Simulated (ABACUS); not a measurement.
The system is NiHg.

```
Hg Ni
1.0
     2.98399    0.00000    0.00000
     0.00000    2.98399    0.00000
     0.00000    0.00000    3.14000
Hg Ni
1 1
Direct
  0.00000 0.00000 0.00000
  0.50000 0.50000 0.50000
```

```yaml
Program: ABACUS 3.10.1
Task: single point
Functional: PBE
Potentials_or_basis: PseudoDojo NC SR 0.4.1 PBE standard
Cutoff: 1361 eV
Density_cutoff: 5442 eV
Basis: DZP LCAO (the cutoffs set its grid)
k_mesh: 9 × 9 × 9
Occupations: fermi-dirac, width 0.05 eV
Spin: collinear spin, ferromagnetic start
Starting_moments: "[0.0, 1.0] μB"
```

On this cell: pressure 19.1 GPa; largest force under 0.003 eV/Å; net moment 0.00 μB per cell; band gap on the k mesh none (metal or under the smearing width).

The same run follows on a disturbed copy (atoms moved at random, drawn with an rms of 0.05 Å):

```
Hg Ni
1.0
     2.98399    0.00000    0.00000
     0.00000    2.98399    0.00000
     0.00000    0.00000    3.14000
Hg Ni
1 1
Direct
  0.00546 0.99824 0.02097
  0.50696 0.48982 0.50543
```

**Question.** What changes?

**Answer.** The energy (extrapolated to zero smearing) moves by +6.4 meV/atom; pressure 19.4 GPa; largest force 0.467 eV/Å; net moment 0.00 μB per cell; band gap on the k mesh none (metal or under the smearing width).

Forces in eV/Å, atoms in the order of the input:
```
Hg   0.035 -0.195 -0.423
Ni  -0.035  0.195  0.423
```

Stress tensor (GPa, compression positive):
```
19.93 -0.02 -0.04
-0.02 19.87  0.21
-0.04  0.21 18.27
```

Caveats: the atomic orbitals were generated for these runs and aren't a published set; the basis of atomic orbitals isn't converged, which shifts pressures, moduli and gaps; so large a pressure means that the cell lies far from this level's equilibrium, or that cutoff or potentials fall short (some runs).

Run times: of two timed runs behind this (PBE single point; inputs of 2 atoms), the shorter took 17 s of wall time and the longer 39 s, on 4 MPI ranks of Intel Xeon at 2.6 GHz (Ice Lake). Launch command: `OMP_NUM_THREADS=1 mpirun -np 4 abacus > log`. The hosts were shared, so the times are rough.
